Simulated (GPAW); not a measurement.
Crystal: SiTe2.

```
Te Si
1.0
     3.80047    0.00000    0.00000
    -1.90024    3.29130    0.00000
     0.00000    0.00000    7.07909
Te Si
2 1
Direct
  0.66667 0.33333 0.22659
  0.33333 0.66667 0.77341
  0.00000 0.00000 0.00000
```

The cell comes from a database or a generator and needn't be the stable form of this composition.

| Item | Value |
| --- | --- |
| Program | GPAW 26.7.0 |
| Task | relaxation of cell and atoms |
| Functional | PBEsol |
| Potentials or basis | PAW data sets generated in the run's folder for this functional |
| Cutoff | 600 eV |
| Basis | pw |
| k mesh | 7 × 7 × 4 |
| Occupations | fermi-dirac, width 0.05 eV |
| Spin | no spin polarisation |

At the start: pressure -1.8 GPa; volume 29.52 Å³/atom.

**Question.** Where does the relaxation end?

**Answer.** Over 11 steps the energy falls by 9.5 meV/atom and the volume is 27.51 Å³/atom (-6.8 %); space group P-3m1 (No. 164, to 0.05 Å).

The path:
```csv
step,energy change (eV),largest force (eV/Å),pressure (GPa),volume (Å³)
1,0.0000,0.0095,-1.78,88.55
2,-0.0056,0.0309,-1.54,88.14
3,-0.0240,0.1560,0.24,85.28
4,-0.0247,0.1246,0.13,85.35
5,-0.0257,0.0188,-0.10,85.30
6,-0.0258,0.0138,-0.10,85.25
7,-0.0261,0.0104,-0.06,84.86
8,-0.0266,0.0317,-0.02,84.26
9,-0.0274,0.0482,0.05,83.17
10,-0.0280,0.0404,0.06,82.54
11,-0.0285,0.0184,0.01,82.54
```

Final structure:
```
Te Si
1.0
     3.73122    0.00000    0.00000
    -1.86561    3.23133    0.00000
     0.00000    0.00000    6.84616
Te Si
2 1
Direct
  0.66667 0.33333 0.23660
  0.33333 0.66667 0.76340
  0.00000 0.00000 0.00000
```

Caveat: the real-space grid changes only in steps as the cell moves; this functional lacks dispersion, which binds the layers, so the pressure and a relaxed spacing across them are unreliable.

Time and hardware: the PBEsol cell relaxation behind this (3 atoms in its input) took 4.4 min of wall time on one thread of Arm Neoverse V1. The host was shared with other jobs, which can slow a run.
